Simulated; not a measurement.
Crystal: AlNi.

```
CELL_PARAMETERS angstrom
2.88100 0.00000 0.00000
0.00000 2.88100 0.00000
0.00000 0.00000 2.88100
ATOMIC_POSITIONS crystal
Ni 0.50000 0.50000 0.50000
Al 0.00000 0.00000 0.00000
```

Base run:

* Program: an electronic-structure code
* Functional: r2SCAN
* Potentials or basis: all-electron LAPW, scalar-relativistic
* Cutoff: 255 eV
* Density cutoff: 1021 eV
* Basis error allowed: 0.001 eV/atom
* k mesh: 9 × 9 × 9
* Occupations: fermi-dirac, width 0.05 eV
* Spin: collinear spin, ferromagnetic start
* Starting moments: [1.0, 0.0] μB

Its results: pressure -3.1 GPa; net moment 0.00 μB per cell.

Problem. The run is repeated on the same cell with these changes: functional from r2SCAN to LDA. What comes out?

Solution. Pressure -8.7 GPa; net moment 0.00 μB per cell.

Not every run made on this cell is shown here.

Wall-clock times with 2 atoms in the input: LDA band structure, 9.4 s; r2SCAN band structure, 18 s. They ran on 2 threads of Arm Neoverse V2. This isn't a like-for-like benchmark. The hosts were shared with other jobs. The program was a development build.
